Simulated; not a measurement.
# HfPt (Pm-3m): electronic heat capacity and spin susceptibility from the density of states

The calculation used DFT PBE, scalar-relativistic, plane waves, PAW.

Cutoff 420 eV; k points 12×12×12 on the computed 2-atom cell (Γ-centred); Gaussian smearing, width 0.10 eV; no spin polarisation.

Relaxed cell: Pm-3m, a = 3.335 Å, b = 3.335 Å, c = 3.335 Å, α = 90.00°, β = 90.00°, γ = 90.00°, 2 atoms in the primitive cell. Whether it is the stable form of this composition wasn't checked.

The density of states at the Fermi level is 1.500 states/eV in the cell of 2 atoms (1 formula unit; both spins, tetrahedra on a 18×18×18 mesh).

Task: What Sommerfeld coefficient and Pauli susceptibility does this give?

Result: Per formula unit N(E_F) = 1.500 states/eV. γ = (π²/3) k_B² N(E_F) N_A = 2.357 mJ/(mol K²) per state/eV, so γ = 3.5 mJ/(mol K²), a mole of formula units. χ_P = μ_B² N(E_F) N_A = 3.23×10⁻⁵ emu/mol per state/eV gives 4.8×10⁻⁵ emu/mol. This is the bare band result: a measured γ of the same phase is as a rule larger by a factor 1 + λ from phonons and spin fluctuations, the spin part of χ is larger by the Stoner factor, and a measured χ also holds orbital and core terms. N(E_F) at one energy is sensitive to the mesh where the density of states has sharp peaks.

Spin-orbit coupling is left out, which matters for the bands of heavy elements.

Time and hardware: a run of the PBE single point behind this (2 atoms in its input) took 17 s on one thread (processor not recorded). The program was a development build.
